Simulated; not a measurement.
# ZrH: how well frozen cores do

Does the method matter for ZrH? The same cell, functional and mesh are run with full-potential LAPW, PAW with frozen cores and datasets made for this crystal.

Program: an electronic-structure code. Level of theory: DFT PBE, scalar-relativistic. These are calculated values, not measurements.

## 1. The system as given

It takes space group P4_2/mmc (No. 131, tetragonal). Conventional cell: a = 3.243 Å, b = 3.243 Å, c = 4.948 Å, α = 90.00°, β = 90.00°, γ = 90.00°. Around Zr (site symmetry mmm) lie 4 H at 2.04 Å. H (site symmetry -4m2) has 4 Zr at 2.04 Å as nearest neighbours.

Structure file:

```cif
data_structure
_symmetry_space_group_name_H-M 'P 1'
_symmetry_Int_Tables_number 1
_cell_length_a 3.2428
_cell_length_b 3.2428
_cell_length_c 4.9480
_cell_angle_alpha 90.000
_cell_angle_beta 90.000
_cell_angle_gamma 90.000
_cell_volume 52.03
loop_
_atom_site_label
_atom_site_type_symbol
_atom_site_fract_x
_atom_site_fract_y
_atom_site_fract_z
_atom_site_occupancy
Zr1 Zr 0.00000 0.50000 0.00000 1
Zr2 Zr 0.50000 0.00000 0.50000 1
H1 H 0.00000 0.00000 0.75000 1
H2 H 0.00000 0.00000 0.25000 1
```

The cell is a deposited one (Crystallography Open Database entry 1540981); the temperature and pressure of the measurement aren't taken into account, and nothing was relaxed.

Atoms are numbered in the order of the input: Zr1, Zr2, H3, H4.

## 2. Full-potential LAPW

Input file input.yaml:

```yaml
crystal:
  lattice:
    - [3.2427916985, 0.0, 0.0]
    - [0.0, 3.2427916985, 0.0]
    - [0.0, 0.0, 4.948]
  atoms:
    - { symbol: Zr, position: [0.0, 0.5, 0.0] }
    - { symbol: Zr, position: [0.5, 0.0, 0.5] }
    - { symbol: H, position: [0.0, 0.0, 0.75] }
    - { symbol: H, position: [0.0, 0.0, 0.25] }
kpoints:
  mp_grid: { grid: [9, 9, 6] }
  band_path:
    path:
      - [0.0, 0.0, 0.0]
      - [0.0, 0.5, 0.0]
      - [0.5, 0.5, 0.0]
      - [0.0, 0.0, 0.0]
      - [0.0, 0.0, 0.5]
      - [0.0, 0.5, 0.5]
      - [0.5, 0.5, 0.5]
      - [0.0, 0.0, 0.5]
      - [0.0, 0.5, 0.0]
    npoints: 8
scf:
  occupations: { method: fermi_dirac, width: 0.01 }
hamiltonian:
  xc: pbe
  pseudopotentials: { kind: all_electron, lapw: { basis_error: 0.001 } }
output:
  forces: true
  stress: true
  eigenvalues: true
  populations: true
  dos: { projected: true, de: 0.2, e_range: [-14, 8] }
```

The log of the run:

```text
Zr: projections on atomic orbitals take those of the free atom 1s2 2s2 2p6 3s2 3p6 3d10 4s2 4p6 4d2 5s2, of charge +0.00 (hamiltonian.pseudopotentials.projection_atoms)
H: projections on atomic orbitals take those of the free atom 1s1, of charge +0.00 (hamiltonian.pseudopotentials.projection_atoms)
LAPW: plane waves up to 8.142 Å⁻¹, error target 1.0e-3 eV per atom; small_component_spin mean_spin; H in spheres of 0.719 Å, 1 of its electrons in bands, Dirac shells []; Zr in spheres of 1.320 Å, 30 of its electrons in bands, Dirac shells []
Engine: dft
Pseudopotentials: kind: all_electron
Pseudopotential: Zr, LAPW, valence charge 30, Koelling and Harmon's equation, gaussian nucleus
Pseudopotential: H, LAPW, valence charge 1, Koelling and Harmon's equation, gaussian nucleus
Functional definition: PBE
  parameter kappa = 0.804
  parameter beta = 0.06672455060314922
  exchange = pbe_x(kappa = kappa, mu = beta*pi^2/3)
  correlation = pbe_c(beta = beta)
Crystal: 4 atoms, lattice volume = 52.032 Å³
Basis set: ecut = 252.59305775824237 eV, 485 PW (Γ), exchange–correlation at level 2
Bands: 38, of which v1, the nominal top of the filled ones, is band 31 counted from 1 (30 counted from 0)
Symmetry: 16 space group operations
Space group: P42/mmc (ITA 131), of the structure as read, at distance tolerance 3.7e-5 Å
k-points: 60 of 486
Non-local potential: Zr, projectors of the file, none
Non-local potential: H, projectors of the file, none
Initial density: superposition of atomic densities (chi_scale 0.1, normalization cell, long waves kept (reshape's long-wave potential 0.00 eV rms))
Initial wavefunctions: plane waves of lowest kinetic energy (no species holds an atomic orbital)
Functional: x = pbe(κ = 0.804, μ = 0.2195149727645171), c = pbe(β = 0.06672455060314922)
iter 1 solved again at ethr=2.59e-3 eV; its pass at ethr=1.00e-1 eV (dr2=1.60e0 eV) is discarded
SCF iter   1: F=—  HF=-195888.617325 eV  |F-HF|=—  |Δ(HF+E_count)|=         —  Δρ=5.31e-2  dr2=1.60e0  ethr=2.59e-3  ⟨swp⟩=2.0  Hψ=14770  notcnv=0
preconditioner: auto → Kerker (q_TF=auto, 2.809 Å⁻¹)  [metal: Δε(μ)=0.003 eV  Ē_g=6.716 eV  σ=0.010 eV  W_gap=0.08  n_scr=20 (ndim 8)  ℏωp=16.3 eV  f_vac=0.000  D(μ)=2.09/eV (n_scr^D=16)]
SCF iter   2: F=—  HF=-195887.884422 eV  |F-HF|=—  |Δ(HF+E_count)|=   7.33e-1  Δρ=2.97e-2  dr2=5.44e-1  ethr=2.59e-3  ⟨swp⟩=3.0  Hψ=7051  notcnv=0
SCF iter   3: F=—  HF=-195887.689502 eV  |F-HF|=—  |Δ(HF+E_count)|=   1.95e-1  Δρ=1.08e-2  dr2=8.23e-2  ethr=8.78e-4  ⟨swp⟩=3.0  Hψ=6532  notcnv=0
iter 4 solved again at ethr=9.56e-6 eV; its pass at ethr=1.33e-4 eV (dr2=5.93e-3 eV) is discarded
SCF iter   4: F=—  HF=-195887.689306 eV  |F-HF|=—  |Δ(HF+E_count)|=         —  Δρ=2.87e-3  dr2=5.93e-3  ethr=9.56e-6  ⟨swp⟩=2.0  Hψ=11960  notcnv=0
the basis was enlarged: its passes take 454.2 KiB over the memory plan, 1 of 1 planned eigensolver slots
SCF iter   5: F=—  HF=-195887.688931 eV  |F-HF|=—  |Δ(HF+E_count)|=   3.76e-4  Δρ=8.82e-4  dr2=4.27e-4  ethr=9.56e-6  ⟨swp⟩=2.5  Hψ=7219  notcnv=0
SCF iter   6: F=—  HF=-195887.688955 eV  |F-HF|=—  |Δ(HF+E_count)|=   2.48e-5  Δρ=3.70e-4  dr2=7.31e-5  ethr=6.89e-7  ⟨swp⟩=2.0  Hψ=6791  notcnv=0
SCF iter   7: F=—  HF=-195887.688965 eV  |F-HF|=—  |Δ(HF+E_count)|=   9.78e-6  Δρ=6.00e-5  dr2=2.54e-6  ethr=1.18e-7  ⟨swp⟩=2.0  Hψ=6793  notcnv=0
SCF iter   8: F=—  HF=-195887.688965 eV  |F-HF|=—  |Δ(HF+E_count)|=   2.43e-7  Δρ=2.19e-5  dr2=2.71e-7  ethr=4.09e-9  ⟨swp⟩=3.0  Hψ=6964  notcnv=0
SCF iter   9: F=-195887.688965 eV  HF=-195887.688965 eV  |F-HF|=7.57e-10  |Δ(HF+E_count)|=   1.22e-8  Δρ=3.96e-6  dr2=6.57e-9  ethr=4.36e-10  ⟨swp⟩=2.0  Hψ=6791  notcnv=0
SCF 1 converged in 9 iterations: F = -195887.688965 eV  dr2 = 6.57e-9
NSCF: frozen V_eff on 65 k-points
SCF converged after 9 iterations
Free energy (F): -195887.688965 eV
Harris-Foulkes:  -195887.688965 eV  (|F-HF|=7.57e-10)
Internal energy: -195887.688500 eV  (E = F + TS)
E sigma→0 (E₀):  -195887.688732 eV
Entropy (-TS):   -0.000465 eV (-0.116 meV/atom)
Fermi energy:    14.371265 eV
--- Per-component energies (eV) ---
  E_band       = -8372.916344
  E_kinetic    = 202332.164938
  E_xc         = -6242.248400
  E_electrostatic = -391977.605038  (all electrons and nuclei)
  E_smearing   = -0.000465  (= −TS)
  E_closure    = 0.000000  (closes the sum)
  E_atoms      = -195864.599574  (free atoms, spherical and without spin; not in F)
  Σ components = -195887.688965   (vs F -195887.688965, Δ=0.00e0)
  Basis errors (estimates in eV, not in F): energy 4.7e-4 per atom: plane waves 4.3e-4 (2.6e-4 summed), levels above the bands 1.0e-240, relativity 2.8e-8, radial functions 4.5e-5, core shells 5.9e-11; eigenvalues (radial functions only) 1.7e-6; not estimated: angular momenta, meshes, grids; target (lapw.basis_error) 1.0e-3; muffin-tin radii H 0.719 Å, Zr 1.320 Å
--- Forces (eV/Å), atoms counted from 1 ---
  atom   1  Zr    -0.00000000     0.00000000     0.00000000
  atom   2  Zr    -0.00000000     0.00000000     0.00000000
  atom   3  H      0.00000000     0.00000000     0.00000000
  atom   4  H      0.00000000     0.00000000     0.00000000
  max |Σ_I F_I| component: 1.81e-29 eV/Å
--- Stress (GPa, compression-positive) ---
        0.604104       0.000000       0.000000
        0.000000       0.604104       0.000000
        0.000000       0.000000       2.005914
  P = ⅓ Tr σ = 1.0714 GPa (10.714 kbar)
--- Band table (eV; the first three rows and the last of 60) ---
  k-point 0: bands = ["-384.4806", "-384.4806", "-297.3843", "-297.3843", "-297.3518", "-297.3518", "-297.3480", "-297.3480", "-154.5379", "-154.5379", "-154.5270", "-154.5270", "-154.5211", "-154.5211", "-154.5103", "-154.5103", "-154.4958", "-154.4958", "-34.5546", "-34.4480", "-12.9148", "-12.4345", "-12.4345", "-12.2210", "-12.2028", "-12.2028", "5.8527", "10.8206", "11.3865", "11.4844", "14.4328", "15.0663", "15.0663", "16.6756", "17.7153", "18.9001", "19.0953", "19.0953"]
  k-point 1: bands = ["-384.4806", "-384.4806", "-297.3843", "-297.3843", "-297.3518", "-297.3518", "-297.3480", "-297.3480", "-154.5379", "-154.5379", "-154.5270", "-154.5270", "-154.5211", "-154.5211", "-154.5103", "-154.5103", "-154.4958", "-154.4958", "-34.5475", "-34.4552", "-12.8717", "-12.4237", "-12.4237", "-12.2712", "-12.2140", "-12.2140", "6.0696", "9.9737", "11.6366", "12.0335", "14.3460", "15.2191", "15.2191", "16.3085", "17.7845", "18.5194", "18.5194", "18.8080"]
  k-point 2: bands = ["-384.4806", "-384.4806", "-297.3843", "-297.3843", "-297.3518", "-297.3518", "-297.3480", "-297.3480", "-154.5379", "-154.5379", "-154.5270", "-154.5270", "-154.5211", "-154.5211", "-154.5103", "-154.5103", "-154.4958", "-154.4958", "-34.5281", "-34.4748", "-12.7516", "-12.4054", "-12.3977", "-12.3977", "-12.2409", "-12.2409", "6.6910", "8.7842", "12.0671", "12.7161", "14.0609", "15.4094", "15.6628", "15.6628", "17.4819", "17.4819", "17.9796", "18.5678"]
  k-point 59: bands = ["-384.4806", "-384.4806", "-297.3843", "-297.3843", "-297.3518", "-297.3518", "-297.3480", "-297.3480", "-154.5379", "-154.5379", "-154.5270", "-154.5270", "-154.5211", "-154.5211", "-154.5103", "-154.5103", "-154.4958", "-154.4958", "-34.4193", "-34.4193", "-12.8615", "-12.8615", "-12.6452", "-12.6452", "-12.4307", "-12.4307", "8.8429", "8.8429", "12.5228", "12.5228", "13.9720", "13.9720", "16.1255", "16.1255", "18.8865", "18.8865", "20.3760", "20.3760"]
--- Löwdin populations: 4 sites ---
  site symbol       q [e]
     0     Zr     39.7377
     1     Zr     39.7377
     2      H      1.1795
     3      H      1.1795
  spilling = 0.002019 (of n_electrons = 82.000000)
```

It took 30 s on 1 thread, shared host.

Read from it: pressure 1.07 GPa; no gap.

At the corners of the path (eV, zero at the Fermi level):

```tsv
point	band 28	band 29	band 30	band 31	band 32	band 33	band 34
Γ	-3.55	-2.98	-2.89	0.06	0.70	0.70	2.30
X	-5.45	-1.94	-0.73	-0.56	-0.23	1.68	1.92
M	-3.99	-2.89	-2.89	-1.86	2.84	4.01	4.34
Γ	-3.55	-2.98	-2.89	0.06	0.70	0.70	2.30
Z	-6.74	-1.73	-1.73	0.05	0.05	1.80	1.80
R	-4.09	-2.75	-0.13	0.28	0.54	0.60	1.08
A	-5.50	-1.94	-1.94	-0.32	-0.32	1.63	1.63
Z	-6.74	-1.73	-1.73	0.05	0.05	1.80	1.80
X	-5.45	-1.94	-0.73	-0.56	-0.23	1.68	1.92
```

States per cell, counted by energy window (eV from the Fermi level, on a grid of 0.20 eV):

```tsv
from	to	total	Zr 4d	H 1s	Zr 5s
-9	-8	0.03	0.00	0.01	0.02
-8	-7	0.47	0.09	0.20	0.15
-7	-6	1.41	0.50	0.65	0.20
-6	-5	1.28	0.39	0.72	0.11
-5	-4	0.80	0.17	0.53	0.05
-4	-3	0.01	0.00	0.01	0.00
-3	-2	0.86	0.68	0.02	0.15
-2	-1	2.78	2.31	0.05	0.35
-1	0	2.12	1.84	0.01	0.14
0	1	2.32	2.11	0.01	0.10
1	2	2.47	2.34	0.01	0.05
2	3	2.39	2.23	0.02	0.05
3	4	2.53	2.37	0.04	0.04
4	5	2.88	2.61	0.09	0.09
```

## 3. PAW with frozen cores

input.yaml: that of step 2 with these lines changed.

```diff
@@ -28,3 +28,3 @@
   xc: pbe
-  pseudopotentials: { kind: all_electron, lapw: { basis_error: 0.001 } }
+  pseudopotentials: { kind: paw }
 output:
@@ -33,3 +33,5 @@
   eigenvalues: true
+  efg: { contact_densities: true }
   populations: true
+  bader: true
   dos: { projected: true, de: 0.2, e_range: [-14, 8] }
```

The log of the run:

```text
Zr: output.efg is read without spin–orbit coupling, which moves field gradients at and beside such atoms by some per cent and up to a factor of two; PAW files take it under magnetization.noncollinear and magnetization.spin_orbit
[... 1 set-up line as earlier in the session ...]
Pseudopotentials: kind: paw
Pseudopotential: Zr, paw, valence charge 12, recommended cutoff 420 eV (normal)
Pseudopotential: H, paw, valence charge 1, recommended cutoff 420 eV (normal)
[... 5 set-up lines as earlier in the session ...]
Crystal: 4 atoms, lattice volume = 52.032 Å³
Basis set: ecut = 420 eV, 1025 PW (Γ), exchange–correlation on 48×48×72 points (8 copies of the dense FFT grid, shifted against one another)
Bands: 17, of which v1, the nominal top of the filled ones, is band 13 counted from 1 (12 counted from 0)
[... 2 set-up lines as earlier in the session ...]
k-points: 60 of 486
Non-local potential: Zr, projectors of the file, l = 0: 3, l = 1: 2, l = 2: 2, l = 3: 2
Non-local potential: H, projectors of the file, l = 0: 2, l = 1: 1
PAW form: soft (Blöchl's): semilocal exchange-correlation on the pseudo side does not see the compensation charge
PAW one-centre angular grid: Zr, 590 points (default); XC on 64 Gauss nodes
PAW one-centre angular grid: H, 110 points (default); XC on 64 Gauss nodes
Initial density: superposition of atomic densities (neutral atoms: chi_scale 0, normalization atom), corrected by the library's trained network
Initial wavefunctions: pseudopotential atomic-orbital guess
[... 1 set-up line as earlier in the session ...]
SCF iter   1: F=—  HF=-8401.138899 eV  |F-HF|=—  |Δ(HF+E_count)|=         —  Δρ=7.19e-3  dr2=2.23e-2  ethr=1.77e-3  ⟨swp⟩=5.1  Hψ=4280  notcnv=0
preconditioner: auto → Kerker (q_TF=auto, 2.430 Å⁻¹)  [metal: Δε(μ)=0.029 eV  Ē_g=4.942 eV  σ=0.010 eV  W_gap=0.47  n_scr=14 (ndim 8)  ℏωp=16.3 eV  f_vac=0.000  D(μ)=1.65/eV (n_scr^D=14)]
SCF iter   2: F=—  HF=-8401.136508 eV  |F-HF|=—  |Δ(HF+E_count)|=   2.39e-3  Δρ=4.31e-3  dr2=8.85e-3  ethr=8.59e-5  ⟨swp⟩=2.0  Hψ=1642  notcnv=0
SCF iter   3: F=—  HF=-8401.135058 eV  |F-HF|=—  |Δ(HF+E_count)|=   1.45e-3  Δρ=6.25e-4  dr2=2.46e-4  ethr=3.41e-5  ⟨swp⟩=2.0  Hψ=1429  notcnv=0  defer=1
SCF iter   4: F=—  HF=-8401.135015 eV  |F-HF|=—  |Δ(HF+E_count)|=   4.26e-5  Δρ=1.70e-4  dr2=1.06e-5  ethr=9.44e-7  ⟨swp⟩=2.2  Hψ=1208  notcnv=0  defer=1
SCF iter   5: F=—  HF=-8401.135019 eV  |F-HF|=—  |Δ(HF+E_count)|=   4.00e-6  Δρ=2.79e-5  dr2=2.59e-7  ethr=4.07e-8  ⟨swp⟩=1.9  Hψ=1671  notcnv=0  defer=1
SCF iter   6: F=-8401.135019 eV  HF=-8401.135019 eV  |F-HF|=1.83e-9  |Δ(HF+E_count)|=   9.46e-8  Δρ=3.70e-6  dr2=4.12e-9  ethr=3.85e-10  ⟨swp⟩=4.1  Hψ=3501  notcnv=0
SCF 1 converged in 6 iterations: F = -8401.135019 eV  dr2 = 4.12e-9
NSCF: frozen V_eff on 65 k-points
SCF converged after 6 iterations
Free energy (F): -8401.135019 eV
Harris-Foulkes:  -8401.135019 eV  (|F-HF|=1.83e-9)
Internal energy: -8401.134553 eV  (E = F + TS)
E sigma→0 (E₀):  -8401.134786 eV
Entropy (-TS):   -0.000467 eV (-0.117 meV/atom)
Fermi energy:    12.792109 eV
--- Per-component energies (eV) ---
  E_band       = -217.339840
  E_kinetic    = 695.202068
  E_local      = -1320.020266  (includes V_loc(G=0)·N_el)
  E_nonlocal   = 161.539029
  E_hartree    = 407.289042
  E_xc         = -342.719595
  E_vxc        = -407.027693  (∫ρ·V_xc dr)
  E_paw        = -5908.741504  (= ΣΔE_a)
  E_vpaw       = -161.609087  (= ΣTr[D̂ρ^β])
  E_aug_tail   = -0.002508  (compensation charges beyond the density's cutoff)
  E_ewald      = -2093.680820
  E_smearing   = -0.000467  (= −TS)
  E_closure    = 0.000000  (closes the sum)
  Σ components = -8401.135019   (vs F -8401.135019, Δ=0.00e0)
--- Forces (eV/Å), atoms counted from 1 ---
  atom   1  Zr     0.00000000    -0.00000000     0.00000000
  atom   2  Zr     0.00000000    -0.00000000     0.00000000
  atom   3  H      0.00000000     0.00000000    -0.00000000
  atom   4  H      0.00000000     0.00000000    -0.00000000
  max |Σ_I F_I| component: 4.34e-19 eV/Å
--- Stress (GPa, compression-positive) ---
        0.582831       0.000000       0.000000
        0.000000       0.582831       0.000000
        0.000000       0.000000       1.984747
  P = ⅓ Tr σ = 1.0501 GPa (10.501 kbar)
--- PAW observables at the nuclei: V_zz in 10²¹ V/m², potentials from the cell's mean, atoms counted from 1 ---
  atom   1  Zr V_zz =    +7.495480   η = 0.0335   by run symmetry: allowed
            electrostatic potential = -5926.715340 V   contact ρ = 490522.218370 e/Å³
  atom   2  Zr V_zz =    +7.495480   η = 0.0335   by run symmetry: allowed
            electrostatic potential = -5926.715340 V   contact ρ = 490522.218370 e/Å³
  atom   3  H  V_zz =    +0.085560   η = 0.0000   by run symmetry: allowed
            electrostatic potential = -48.103344 V   contact ρ = 3.079500 e/Å³
  atom   4  H  V_zz =    +0.085560   η = 0.0000   by run symmetry: allowed
            electrostatic potential = -48.103344 V   contact ρ = 3.079500 e/Å³
--- Band table (eV; the first three rows and the last of 60) ---
  k-point 0: bands = ["-36.1336", "-36.0269", "-14.4930", "-14.0131", "-14.0131", "-13.7991", "-13.7815", "-13.7815", "4.2730", "9.2424", "9.8069", "9.9047", "12.8534", "13.4872", "13.4872", "15.0959", "16.1352"]
  k-point 1: bands = ["-36.1265", "-36.0341", "-14.4499", "-14.0023", "-14.0023", "-13.8493", "-13.7927", "-13.7927", "4.4900", "8.3951", "10.0569", "10.4542", "12.7667", "13.6399", "13.6399", "14.7289", "16.2043"]
  k-point 2: bands = ["-36.1071", "-36.0538", "-14.3298", "-13.9835", "-13.9763", "-13.9763", "-13.8196", "-13.8196", "5.1116", "7.2052", "10.4876", "11.1368", "12.4816", "13.8299", "14.0835", "14.0835", "15.9025"]
  k-point 59: bands = ["-35.9983", "-35.9983", "-14.4402", "-14.4402", "-14.2239", "-14.2239", "-14.0089", "-14.0089", "7.2635", "7.2635", "10.9434", "10.9434", "12.3927", "12.3927", "14.5465", "14.5465", "17.3064"]
--- Löwdin populations: 4 sites ---
  site symbol       q [e]
     0     Zr     11.7430
     1     Zr     11.7430
     2      H      1.1704
     3      H      1.1704
  spilling = 0.006665 (of n_electrons = 26.000000)
--- Bader charges: 4 sites ---
  site symbol  charge [e]  shift [e] shared [e]
     0     Zr      0.8348     0.0006     0.8332
     1     Zr      0.8348     0.0006     0.8332
     2      H     -0.8332     0.0006    -0.8332
     3      H     -0.8332     0.0006    -0.8332
  maxima off the nuclei: 2, with 0.0031 electrons
  on the straight line to a nucleus their density falls by 5.1e-5 of itself; PAW files or a low cutoff
  can make one that falls by little (a run on other files and one at a higher cutoff tell): if they did, read the shared
  charge, to which what the maxima have on the atom's side is counted
  estimated error of the sums over rays = 3.5e-4 e
```

Wall time 30 s (1 thread, shared host).

Result: pressure 1.05 GPa; no gap; Vzz Zr1 7.50 (η = 0.03), H3 0.09 (η = 0.00) (10²¹ V/m²).

[end of part 1 of 2]
